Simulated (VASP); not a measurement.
Runs of VASP 6.6.1 on Mg3Sb2. Symmetry: P-3m1, No. 164, trigonal system. Conventional cell: a = 4.582 Å, b = 4.582 Å, c = 7.244 Å, α = 90.00°, β = 90.00°, γ = 120.00°. Sb (site symmetry 3m) has 7 Mg at 2.82 to 3.15 Å as nearest neighbours. Mg (site symmetry -3m) has 6 Sb at 3.15 Å as nearest neighbours. Mg (site symmetry 3m) has 4 Sb at 2.82 to 2.86 Å as nearest neighbours. 

```csv
task,level,cell,cutoff (eV),smearing,gap on the mesh (eV),pressure (GPa),relaxed volume (Å³/atom),largest force (eV/Å)
relaxation of cell and atoms,rev-vdW-DF2,relaxed,600,fermi-dirac 0.05 eV,0.23,0.0,26.24,-
relaxation of cell and atoms,vdW-DF,relaxed,600,fermi-dirac 0.05 eV,0.30,0.0,(b),-
relaxation of cell and atoms,vdW-DF-cx,relaxed,600,fermi-dirac 0.05 eV,0.28,0.0,(d),-
relaxation of cell and atoms,BEEF-vdW,relaxed,600,fermi-dirac 0.05 eV,(a),0.0,26.92,0.01
single point,PBE,as given,520,gaussian 0.013 eV,0.34,1.0,-,(c)
```

Alike in all rows: potentials or basis VASP PAW PBE potentials, release 64 (Sb, Mg); no spin polarisation; k mesh 7 × 7 × 4.

Problem. Fill in the values left out.

Solution. (a) 0.24; (b) 27.50; (c) 0.50; (d) 26.11.

Caveats: spin-orbit coupling is left out, which moves the levels of the heavy elements; an odd mesh through Γ misses points on the zone boundary, where band edges often lie; the PAW data sets were made with another functional, which shifts forces and pressure a little (some runs).

A k mesh can miss the band edges, and the runs leave out spin-orbit coupling on Sb.

Wall time of the runs with 5 atoms in the input: PBE single point, 35 s; vdW-DF-cx cell relaxation, 12 min; rev-vdW-DF2 cell relaxation, 15 min; BEEF-vdW cell relaxation, 16 min; vdW-DF cell relaxation, 17 min. They ran on one MPI rank of Intel Xeon Platinum 8375C (Ice Lake). Launch command: `mpirun -np 1 vasp_std > vasp.out`. This isn't a like-for-like benchmark. The hosts were shared, so the times are rough.
